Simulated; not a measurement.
Computed with DFT PBE, scalar-relativistic, plane waves, PAW.

Settings: cutoff 420 eV, Γ-centred mesh 12×12×12 on the computed 4-atom cell, Gaussian smearing of 0.10 eV; no spin polarisation.

```
CELL_PARAMETERS angstrom
2.08112 1.20154 6.59602
-2.08112 1.20154 6.59602
0.00000 -2.40307 6.59602
ATOMIC_POSITIONS crystal
Te 0.59911 0.59911 0.59911
Te 0.40089 0.40089 0.40089
Pt 0.87443 0.87443 0.87443
Pt 0.12557 0.12557 0.12557
```

Problem. Is this geometry at equilibrium? Which atom feels the largest force?

Solution. It isn't. Atom 3 (Pt) feels (0.00, 0.00, -0.78) eV/Å, 0.782 eV/Å in size, and symmetry-related atoms feel the same size.

Problem. Give all forces and the stress.

Solution.
```tsv
atom	Fx	Fy	Fz
Te1	0.000	0.000	-0.455
Te2	0.000	0.000	0.455
Pt3	0.000	0.000	-0.782
Pt4	0.000	0.000	0.782
```
Stress (GPa, compression positive):
```
-7.67  0.00  0.00
 0.00 -7.67  0.00
 0.00  0.00 -2.91
```

Spin–orbit coupling is left out, which can shift energies with elements as heavy as these.

The PBE single point behind this (4 atoms in its input) took 41 s of wall time on one thread (processor not recorded). Launch command: `dft run input.yaml --threads 1 --pin off --max-ram 1331MiB --backend cpu --events-out ev --progress --plain --runs-dir out`. The program was a development build.
